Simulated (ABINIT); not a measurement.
Crystal: NbRh.

```
Rh Nb
1.0
     2.84200    0.00000    0.00000
     0.00000    2.84200    0.00000
     0.00000    0.00000    3.80900
Rh Nb
1 1
Direct
  0.50000 0.50000 0.50000
  0.00000 0.00000 0.00000
```

| Quantity | Value |
| --- | --- |
| Program | ABINIT 10.8.3 (patched build) |
| Task | relaxation of cell and atoms |
| Functional | PBE |
| Potentials or basis | JTH PAW PBE v2.0 |
| Cutoff | 435 eV |
| k mesh | 9 × 9 × 7 |
| Occupations | fermi-dirac, width 0.05 eV |
| Spin | no spin polarisation |

At the start: pressure 7.2 GPa; volume 15.38 Å³/atom.

Problem. How do energy, volume and symmetry change on relaxing?

Solution. Over 7 steps the energy falls by 12.0 meV/atom and the volume is 15.85 Å³/atom (+3.0 %); space group P4/mmm (No. 123, to 0.05 Å).

Step by step:
```csv
step,energy change (eV),largest force (eV/Å),pressure (GPa),volume (Å³)
1,0.0000,0.0000,7.24,30.77
2,-0.0209,0.0000,1.91,31.45
3,-0.0233,0.0000,-0.09,31.73
4,-0.0236,0.0000,-0.27,31.75
5,-0.0240,0.0000,-0.20,31.73
6,-0.0240,0.0000,-0.06,31.71
7,-0.0240,0.0000,0.00,31.70
```

Final structure:
```cif
data_structure
_symmetry_space_group_name_H-M 'P 1'
_symmetry_Int_Tables_number 1
_cell_length_a 2.8568
_cell_length_b 2.8568
_cell_length_c 3.8843
_cell_angle_alpha 90.000
_cell_angle_beta 90.000
_cell_angle_gamma 90.000
_cell_volume 31.70
loop_
_atom_site_label
_atom_site_type_symbol
_atom_site_fract_x
_atom_site_fract_y
_atom_site_fract_z
_atom_site_occupancy
Rh1 Rh 0.50000 0.50000 0.50000 1
Nb1 Nb 0.00000 0.00000 0.00000 1
```

Cost: the PBE cell relaxation behind this (2 atoms in its input) took 3 min (wall time) on one thread of Arm Neoverse V1. Command: `abinit run.abi > log 2>&1`. The host was shared, so the time is rough.
